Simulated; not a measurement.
**CdAu: how the energy converges with the cutoff**

CdAu, P1, a = 3.092 Å, b = 3.086 Å, c = 4.624 Å, α, β, γ = 89.8°, 89.8°, 119.7°. The program: PBE, PAW, cutoff varied, Γ-centred 10×10×6 mesh on 2 atoms, Gaussian smearing 0.10 eV; no spin polarisation. Single points at one geometry with displaced atoms, the cutoff alone changed; ΔE is the energy at zero smearing over the run at 600 eV. The runs up to 350 eV lie under the cutoff recommended for these PAW datasets.

```
cutoff (eV)  ΔE (meV/atom)
        200       11233.77
        250        1389.00
        300         116.84
        350           6.19
        420              ?
```

Problem. Assume ΔE falls exponentially with the cutoff, fit y = ln ΔE against x, the cutoff in eV, to the other rows, and predict the missing value.

Solution. y = 9.327, 7.236, 4.761, 1.823. Means x = 275.0, y = 5.7867; Σ(Δx)² = 12500, ΣΔxΔy = -624.7; the slope is their ratio. y = 19.53 − 0.04997 x, a factor of ten per 46 eV. At 420 eV this gives ΔE = 0.23 meV/atom. The run gave 1.73, a ratio of 0.13. Between neighbouring rows the decay runs from a factor of ten per 39 eV to one per 126 eV, so one exponential is only a rough guide. The fast fall gives way to a slow tail, so a fit to low cutoffs promises convergence too early.

Time and hardware: 6 of the runs behind this (PBE single point; inputs of 2 atoms) needed 6.2 to 21 s of wall time each (median 8.8 s), on 2 threads (processor not recorded). The program was a development build.
